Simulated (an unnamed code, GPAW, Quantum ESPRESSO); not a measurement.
## One calculation of TiAu, 3 ways

```xyz
4
Lattice="4.6151 0.0000 0.0000 0.0000 2.9552 0.0000 0.0000 0.0000 4.9475" Properties=species:S:1:pos:R:3 pbc="T T T"
Au    3.5187    1.5001    3.3716
Au    1.1618    1.4843    1.6130
Ti    3.4319   -0.0471    0.9200
Ti    1.1728   -0.0377    4.0993
```

The cell is a database's computed one, not the measured one.

Atoms were shifted at random by some hundredths of an Å from the given cell, which wasn't relaxed again for these runs.

Alike in all runs: task single point; functional PBEsol; k mesh 6 × 9 × 6; occupations fermi-dirac, width 0.05 eV; no spin polarisation; no spin-orbit coupling. Pressure is positive in compression and, in plane waves, holds the error of the finite cutoff.

```
                           program and potentials  plane-wave cutoff (eV)                                        notes  pressure (GPa)  largest force (eV/Å)  energy over the undisturbed cell (meV/atom)
GPAW, PAW data sets generated for this functional                     600  this data set often lies off other programs           -4.94                 0.499                                         5.86
  unnamed, all-electron LAPW, scalar-relativistic                       -                                            -           -5.74                 0.498                                            -
                Quantum ESPRESSO, GBRV 1.5 PBEsol                     612                                            -           -5.97                 0.504                                         5.86
```

Force on atom 4 (Ti), eV/Å:

| program and potentials | x | y | z |
| --- | --- | --- | --- |
| GPAW, PAW data sets generated for this functional | 0.109 | 0.169 | -0.456 |
| unnamed code, all-electron LAPW, scalar-relativistic | 0.103 | 0.163 | -0.459 |
| Quantum ESPRESSO, GBRV 1.5 PBEsol | 0.101 | 0.163 | -0.467 |

The pressure spans -5.97 (Quantum ESPRESSO, GBRV 1.5 PBEsol) to -4.94 GPa (GPAW, PAW data sets generated for this functional), with all-electron results at -5.74.

The functional is the same throughout but for its coding, so the spread measures potentials, basis and numerics; runs on potential files found faulty are left out.

Wall-clock times with 4 atoms in the input: PBEsol single point in the unnamed code, 4.8 min on 2 threads, on Arm Neoverse V2. The times give a sense of scale. The hosts were shared, so the times are rough. The unnamed code was a development build. The version of Quantum ESPRESSO was 7.5.
